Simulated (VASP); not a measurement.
# ScAl (Pm-3m) in VASP: reference runs

Aim: a first look at ScAl with PBE, on the cell as given and on a disturbed one.

All numbers are computed with VASP 6.6.1; they aren't measurements. Logs are shortened: lines on timing, memory, paths and dates and some standing lists are left out, and cuts for length are marked.

### Step 1. Starting point

It takes space group Pm-3m (No. 221, cubic). Conventional cell: a = 3.370 Å, b = 3.370 Å, c = 3.370 Å, α = 90.00°, β = 90.00°, γ = 90.00°. Around Sc (site symmetry m-3m) lie 8 Al at 2.92 Å. Around Al (site symmetry m-3m) lie 8 Sc at 2.92 Å.

The cell comes from a database or a generator and needn't be the stable form of this composition.

### Step 2. Single point, PBE

Contents of INCAR:

```
ALGO     = Normal         # electronic algorithm
EDIFF    = 1E-7           # SCF threshold, eV
ENCUT    = 520            # plane-wave cutoff, eV
GGA      = PE             # functional
ISIF     = 2              # what is computed and relaxed
ISMEAR   = -1             # smearing method
LASPH    = True           # aspherical terms in the spheres
LCHARG   = False          # write CHGCAR
LREAL    = False          # projectors in reciprocal space
LWAVE    = False          # write WAVECAR
NBANDS   = 14             # bands
NELM     = 100            # most SCF steps
PREC     = Accurate       # precision mode
SIGMA    = 0.05           # smearing width, eV
```

Contents of KPOINTS:

```
k-points
0
Gamma
  8 8 8
```

Contents of POSCAR:

```
ScAl
1.0
    3.3703489700      0.0000000000      0.0000000000
    0.0000000000      3.3703489700      0.0000000000
    0.0000000000      0.0000000000      3.3703489700
Sc Al
1 1
Direct
    0.5000000000      0.5000000000      0.5000000000
    0.0000000000      0.0000000000      0.0000000000
```

Potentials or basis: VASP PAW PBE potentials, release 64 (Sc_sv, Al).

Command:

```sh
$ cat potpaw_PBE.64/Sc_sv/POTCAR potpaw_PBE.64/Al/POTCAR > POTCAR
$ mpirun -np 1 vasp_std > vasp.out
```

OUTCAR:

```text
EDIFF = 1E-7
   ENCUT = 520
   GGA = PE
   ISIF = 2
   ISMEAR = -1
   LASPH = True
   LREAL = False
   NELM = 100
   PREC = Accurate

 ion  position               nearest neighbor table
   1  0.500  0.500  0.500-   2 2.92   2 2.92   2 2.92   2 2.92   2 2.92   2 2.92   2 2.92   2 2.92

   2  0.000  0.000  0.000-   1 2.92   1 2.92   1 2.92   1 2.92   1 2.92   1 2.92   1 2.92   1 2.92

  LATTYP: Found a simple cubic cell.
 ALAT       =     3.3703489700

  Lattice vectors:

 A1 = (   3.3703489700,   0.0000000000,   0.0000000000)
 A2 = (   0.0000000000,   3.3703489700,   0.0000000000)
 A3 = (   0.0000000000,   0.0000000000,   3.3703489700)

Analysis of symmetry for initial positions (statically):
=====================================================================
 Subroutine PRICEL returns:
 Original cell was already a primitive cell.

 Routine SETGRP: Setting up the symmetry group for a
 simple cubic supercell.

 Subroutine GETGRP returns: Found 48 space group operations
 (whereof 48 operations were pure point group operations)
 out of a pool of 48 trial point group operations.

The static configuration has the point symmetry O_h .

Analysis of symmetry for dynamics (positions and initial velocities):
=====================================================================
 Subroutine PRICEL returns:
 Original cell was already a primitive cell.

 Routine SETGRP: Setting up the symmetry group for a
 simple cubic supercell.

 Subroutine GETGRP returns: Found 48 space group operations
 (whereof 48 operations were pure point group operations)
 out of a pool of 48 trial point group operations.

The dynamic configuration has the point symmetry O_h .

 Subroutine INISYM returns: Found 48 space group operations
 (whereof 48 operations are pure point group operations),
 and found     1 'primitive' translations

----------------------------------------------------------------------------------------

                                     Primitive cell

  volume of cell :      38.2846

  direct lattice vectors                    reciprocal lattice vectors
     3.370348970  0.000000000  0.000000000     0.296705181  0.000000000  0.000000000
     0.000000000  3.370348970  0.000000000     0.000000000  0.296705181  0.000000000
     0.000000000  0.000000000  3.370348970     0.000000000  0.000000000  0.296705181

  length of vectors
[... 100 lines left out ...]
   POTIM  = 0.5000    time-step for ionic-motion
   TEBEG  =    0.0;   TEEND  =   0.0 temperature during run
   PSTRESS=    0.0 pullay stress
   NELECT =      14.0000    total number of electrons
   NUPDOWN=      -1.0000    fix difference up-down
   EMIN   =  10.00;   EMAX   =-10.00  energy-range for DOS
   EFERMI =   0.00;   METHOD = LEGACY
   ISMEAR =    -1;   SIGMA  =   0.05  broadening in eV -4-tet -1-fermi 0-gaus
   EFERMI_NEDOS =   21; number of points for ismear=-14 and -15
   IALGO  =     38    algorithm
   IMIX   =      4    mixing-type and parameters
     AMIX     =   0.40;   BMIX     =  1.00
     AMIX_MAG =   1.60;   BMIX_MAG =  1.00
  volume/ion in A,a.u.               =      19.14       129.18
  Fermi-wavevector in a.u.,A,eV,Ry     =   1.170692  2.212287 18.647052  1.370520
  Thomas-Fermi vector in A             =   2.307147
   LORBIT       =      0    0 simple, 1 ext, 2 COOP (PROOUT), +10 PAW based schemes
   GGA     = PE    functional components
   LHFCALC =     F    Hartree Fock is set to
   AEXX    =    0.0000 exact exchange contribution
   IVDW    =     0    specifies the selected vdW correction
   LEPSILON=     F    determine dielectric tensor
   LRPA    =     F    only Hartree local field effects (RPA)
 non-spin polarized calculation
  energy-cutoff  :      520.00
  volume of cell :       38.28
 maximum number of plane-waves:      1064
 NGX is ok and might be reduce to    28
   NGX = 13   NGY = 13   NGZ = 13

 number of electron      14.0000002 magnetization

 Free energy of the ion-electron system (eV)
  ---------------------------------------------------
  ext. energy  EPLUGINS =         0.00000000
  ---------------------------------------------------
  free energy    TOTEN  =       -10.88872180 eV

  energy without entropy =      -10.87950296  energy(sigma->0) =      -10.88411238

 E-fermi :   6.0698     XC(G=0): -10.3105

 val. band max:        6.0595781097   @ k =   0.5000   0.1250   0.1250
 cond. band min:       6.0982827437   @ k =   0.5000   0.3750   0.1250
 fundamental gap:      0.0387046341
 Fermi energy:         6.0697721300

 k-point     1 :       0.0000    0.0000    0.0000
  band No.  band energies     occupation
      1     -43.3848      2.00000
      2     -21.9695      2.00000
      3     -21.9695      2.00000
      4     -21.9695      2.00000
      5      -2.4133      2.00000
      6       5.3985      2.00000
      7       5.3985      2.00000
      8       8.7755      0.00000
      9       8.7755      0.00000
     10       8.7755      0.00000
     11       9.7881      0.00000
     12       9.7881      0.00000
     13       9.7881      0.00000
     14      14.6324      0.00000
[... 564 lines left out ...]
      1     -43.3422      2.00000
      2     -22.0982      2.00000
      3     -22.0982      2.00000
      4     -22.0982      2.00000
      5       3.5114      2.00000
      6       3.5114      2.00000
      7       3.5114      2.00000
      8       5.5849      1.99988
      9       8.9674      0.00000
     10       8.9674      0.00000
     11       8.9674      0.00000
     12       9.8108      0.00000
     13       9.8108      0.00000
     14      12.7631      0.00000

------------------------ aborting loop because EDIFF is reached ----------------------------------------

  FORCE on cell =-STRESS in cart. coord.  units (eV):
  Direction    XX          YY          ZZ          XY          YZ          ZX
  --------------------------------------------------------------------------------------
  -------------------------------------------------------------------------------------
  Total        0.1598017      0.1598017      0.1598017      0.0000000      0.0000000     -0.0000000
  in kB        6.6875546      6.6875546      6.6875546      0.0000000      0.0000000     -0.0000000
  external PRESSURE =       6.6875546 kB  Pullay stress =       0.0000000 kB

 VOLUME and BASIS-vectors are now :
 -----------------------------------------------------------------------------
  energy-cutoff  :      520.00
  volume of cell :       38.28
      direct lattice vectors                 reciprocal lattice vectors
     3.370348970  0.000000000  0.000000000     0.296705181  0.000000000  0.000000000
     0.000000000  3.370348970  0.000000000     0.000000000  0.296705181  0.000000000
     0.000000000  0.000000000  3.370348970     0.000000000  0.000000000  0.296705181

 POSITION                                       TOTAL-FORCE (eV/Angst)
 -----------------------------------------------------------------------------------
      1.68517      1.68517      1.68517         0.000000      0.000000      0.000000
      0.00000      0.00000      0.00000         0.000000      0.000000      0.000000
 -----------------------------------------------------------------------------------
    total drift:                                0.000000      0.000000      0.000000

  FREE ENERGIE OF THE ION-ELECTRON SYSTEM (eV)
  ---------------------------------------------------
  free  energy   TOTEN  =       -10.8887217969 eV

  energy  without entropy=      -10.8795029595  energy(sigma->0) =      -10.88411238
```

OSZICAR:

```text
N       E                     dE             d eps       ncg     rms          rms(c)
DAV:   1     0.122392826896E+03    0.12239E+03   -0.65698E+03   980   0.932E+02
DAV:   2    -0.877618414092E+01   -0.13117E+03   -0.12762E+03   986   0.317E+02
DAV:   3    -0.119380588045E+02   -0.31619E+01   -0.31073E+01  1438   0.607E+01
DAV:   4    -0.120155163682E+02   -0.77458E-01   -0.77411E-01  1152   0.808E+00
DAV:   5    -0.120191788960E+02   -0.36625E-02   -0.36624E-02  1516   0.162E+00    0.731E+00
DAV:   6    -0.109384551501E+02    0.10807E+01   -0.18696E+00  1504   0.197E+01    0.204E+00
DAV:   7    -0.109011741083E+02    0.37281E-01   -0.83288E-02  1602   0.276E+00    0.938E-01
DAV:   8    -0.108891395845E+02    0.12035E-01   -0.13443E-02  1256   0.124E+00    0.205E-01
DAV:   9    -0.108887562915E+02    0.38329E-03   -0.13433E-03  1520   0.620E-01    0.109E-01
DAV:  10    -0.108887261992E+02    0.30092E-04   -0.17765E-04  1500   0.179E-01    0.247E-02
DAV:  11    -0.108887233270E+02    0.28722E-05   -0.29808E-05  1482   0.868E-02    0.104E-02
DAV:  12    -0.108887218072E+02    0.15198E-05   -0.46870E-06  1424   0.359E-02    0.301E-03
DAV:  13    -0.108887217969E+02    0.10273E-07   -0.75653E-08   740   0.260E-03
   1 F= -.10888722E+02 E0= -.10884112E+02  d E =-.921884E-02
```

stdout:

```text
POSCAR found type information on POSCAR ScAl
 POSCAR found :  2 types and       2 ions
 scaLAPACK will be used
 LDA part: xc-table for (Slater+PW92), standard interpolation
 POSCAR, INCAR and KPOINTS ok, starting setup
 FFT: planning ... GRIDC
 FFT: planning ... GRID_SOFT
 FFT: planning ... GRID
 WAVECAR not read
 entering main loop
```

Run time: 18 s. Hardware: 1 thread of Intel Xeon Platinum 8488C (Sapphire Rapids), shared host; peak memory 0.16 GiB.

Results:

| Property | Result |
| --- | --- |
| Free energy | -10.8887 eV |
| Pressure | 0.7 GPa |
| Band gap on the k mesh | none (metal or under the smearing width) |

Levels at points of the mesh, in eV from the Fermi level:
```csv
k point,band 3,band 4,band 5,band 6,band 7,band 8,band 9,band 10,band 11,band 12
"(0.00, 0.00, 0.00)",-28.04,-28.04,-8.48,-0.67,-0.67,2.71,2.71,2.71,3.72,3.72
"(0.50, 0.00, 0.00)",-28.02,-28.02,-5.71,-4.56,0.27,0.78,0.78,2.93,3.79,6.00
"(0.50, 0.50, 0.00)",-28.19,-28.01,-4.73,-1.88,-1.88,-0.83,1.53,1.53,3.67,4.88
"(0.50, 0.50, 0.50)",-28.17,-28.17,-2.56,-2.56,-2.56,-0.48,2.90,2.90,2.90,3.74
```

### Step 3. Single point, PBE (atoms moved at random, drawn with an rms of 0.05 Å)

Contents of INCAR:

```
SYSTEM = ScAl
ALGO = Normal ; EDIFF = 1E-7
ENCUT = 520 ; GGA = PE
ISIF = 2 ; ISMEAR = -1
LASPH = .True. ; LCHARG = .False.
LREAL = .False. ; LWAVE = .False.
NBANDS = 14 ; NELM = 100
PREC = Accurate ; SIGMA = 0.05
```

Contents of KPOINTS:

```
k-points
0
Gamma
  8 8 8
  0 0 0
```

Contents of POSCAR:

```
ScAl
1.0
    3.3703489700      0.0000000000      0.0000000000
    0.0000000000      3.3703489700      0.0000000000
    0.0000000000      0.0000000000      3.3703489700
Sc Al
1 1
Direct
    0.5105980000      0.5062630000      0.4975450000
    0.0252670000     -0.0004100000     -0.0103770000
```

Potentials or basis: VASP PAW PBE potentials, release 64 (Sc_sv, Al).

Command:

```sh
$ cat potpaw_PBE.64/Sc_sv/POTCAR potpaw_PBE.64/Al/POTCAR > POTCAR
$ mpirun -np 1 vasp_std > vasp.out
```

Wall time 88 s (1 thread of Intel Xeon Platinum 8488C (Sapphire Rapids), shared host); peak memory 0.27 GiB.

Results (log left out):

- Free energy: -10.8796 eV
- Pressure: 0.8 GPa
- Largest force: 0.302 eV/Å
- Band gap on the k mesh: none (metal or under the smearing width)

Forces in eV/Å, atoms in the order of the input:
```
Sc   0.246 -0.112 -0.133
Al  -0.246  0.112  0.133
```

Stress tensor (GPa, compression positive):
```
 0.75 -0.06 -0.07
-0.06  0.79  0.03
-0.07  0.03  0.78
```

Levels at points of the mesh, in eV from the Fermi level:
```csv
k point,band 4,band 5,band 6,band 7,band 8,band 9,band 10,band 11
"(0.00, 0.00, 0.00)",-28.04,-8.48,-0.67,-0.67,2.70,2.70,2.71,3.73
"(0.50, 0.00, 0.00)",-28.02,-5.71,-4.56,0.27,0.78,0.78,2.93,3.79
"(0.00, 0.50, 0.00)",-28.02,-5.70,-4.56,0.27,0.78,0.78,2.93,3.79
"(0.00, 0.00, 0.50)",-28.02,-5.70,-4.56,0.27,0.78,0.78,2.93,3.79
"(0.50, 0.50, 0.00)",-28.01,-4.73,-1.88,-1.88,-0.82,1.53,1.54,3.67
"(0.00, 0.50, 0.50)",-28.01,-4.73,-1.88,-1.88,-0.83,1.54,1.54,3.67
"(0.50, 0.00, 0.50)",-28.01,-4.73,-1.88,-1.88,-0.82,1.53,1.54,3.67
"(0.50, 0.50, 0.50)",-28.17,-2.56,-2.56,-2.56,-0.48,2.90,2.90,2.90
```
